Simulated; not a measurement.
**A run on Hf$_{3}$N$_{2}$ that went wrong**

The input below was meant for crystalline Hf$_{3}$N$_{2}$, with PBEsol, plane waves and PAW.

```yaml
crystal:
  lattice:
    - [1.594030058, 0.9203136831, 7.9652816906]
    - [-1.594030058, 0.9203136831, 7.9652816906]
    - [0.0, -1.8406273662, 7.9652816906]
  atoms:
    - { symbol: Hf, position: [0.999074, 0.999074, 0.999074] }
    - { symbol: Hf, position: [0.776915, 0.776915, 0.776915] }
    - { symbol: Hf, position: [0.222894, 0.222894, 0.222894] }
    - { symbol: "N", position: [0.387516, 0.387516, 0.387516] }
    - { symbol: "N", position: [0.502501, 0.502501, 0.502501] }
basis:
  ecutwfc: 420
kpoints:
  mp_grid: { grid: [12, 12, 12] }
hamiltonian:
  xc: pbesol
scf:
  occupations: { method: gaussian, width: 0.1 }
  max_iter: 12
  convergence: { dr2_threshold: "1e-19 eV" }
output:
  forces: true
  stress: true
  eigenvalues: true
```

Command:

```bash
dft run input.yaml --threads 1 --pin off --max-ram 2560MiB --backend cpu --events-out ev --progress --plain --runs-dir out
```

The program printed (HF is the Harris–Foulkes energy, dr2 the density residual in eV):

```text
basis.fft_grid_basis auto: the FFT boxes are laid along the combinations [[1, 0, -1], [0, 1, -1], [0, 0, 1]] of the cell's own vectors, 3.188, 3.188 and 8.175 Å long. The dense box has 24×24×60 points. Along the cell's own vectors, as sized, it would have 60×60×60, 6.25 times as many. Of the 6 symmetry operations that the crystal satisfies within crystal.symmetry.tolerance (time reversal apart …
Pseudopotential: Hf, paw, valence charge 26, recommended cutoff 420 eV (normal)
Pseudopotential: N, paw, valence charge 5, recommended cutoff 420 eV (normal)
Crystal: 5 atoms, lattice volume = 70.111 Å³
Basis set: ecut = 420 eV, 1383 PW (Γ), FFT grids on a1−a3, a2−a3, a3, exchange–correlation on 48×48×120 points (8 copies of the dense FFT grid, shifted against one another)
Bands: 53, of which v1, the nominal top of the filled ones, is band 44 counted from 1 (43 counted from 0)
Symmetry: 6 space group operations
Space group: R3m (ITA 160), of the structure as read, at distance tolerance 4.1e-5 Å
k-points: 189 of 1728 (time reversal used)
PAW frozen core: Hf, regenerated for the run's functional, and the local potential with it (the file was generated under x = pbe(κ = 0.804, μ = 0.2195), c = pbe(β = 0.0667))
PAW frozen core: N, regenerated for the run's functional, and the local potential with it (the file was generated under x = pbe(κ = 0.804, μ = 0.2195), c = pbe(β = 0.0667))
Initial density: superposition of atomic densities, corrected by the library's trained network
SCF iter   1: HF=-47558.422364 eV  Δρ=9.49e-3  dr2=1.90e-1
SCF iter   2: HF=-47558.405873 eV  Δρ=4.43e-3  dr2=5.11e-2
SCF iter   3: HF=-47558.400566 eV  Δρ=1.80e-3  dr2=8.47e-3
SCF iter   4: HF=-47558.399369 eV  Δρ=8.92e-4  dr2=8.09e-4
   ...
SCF iter  10: HF=-47558.398688 eV  Δρ=5.41e-6  dr2=2.67e-8
SCF iter  11: HF=-47558.398688 eV  Δρ=1.53e-6  dr2=2.44e-9
SCF iter  12: HF=-47558.398688 eV  Δρ=9.73e-7  dr2=8.47e-10
Error: did not converge after 12 iterations: onsite_residual = 1.60e-9 (threshold 1.00e-19), under the density mixer `msr1`, which `scf.mixing.algorithm: auto` chose by the deck's other keys (type `scf.mixing.algorithm: msr1` to keep it); raise `scf.max_iter`, which need not help a stalled SCF …
```

Question: Which fault does the input hold?
A. An atom left out of the cell, with fixed occupations
B. A relaxation cut at too few steps
C. An SCF threshold too tight for the iterations allowed
D. A charge on a gapped cell under fixed occupations
E. Spin-orbit coupling without non-collinear spin

Answer: C. The residual can't fall so far within the iterations allowed. The cure is the default threshold.

Mended input, as a difference:

```diff
 scf:
-  max_iter: 12
-  convergence: { dr2_threshold: "1e-19 eV" }
```

With the mended input the run converges and gives a pressure of -6.14 GPa, a largest force of 0.286 eV/Å, no gap.

The mended run took 86 s on 1 thread of Arm Neoverse V2 (shared host), peak memory 0.69 GiB.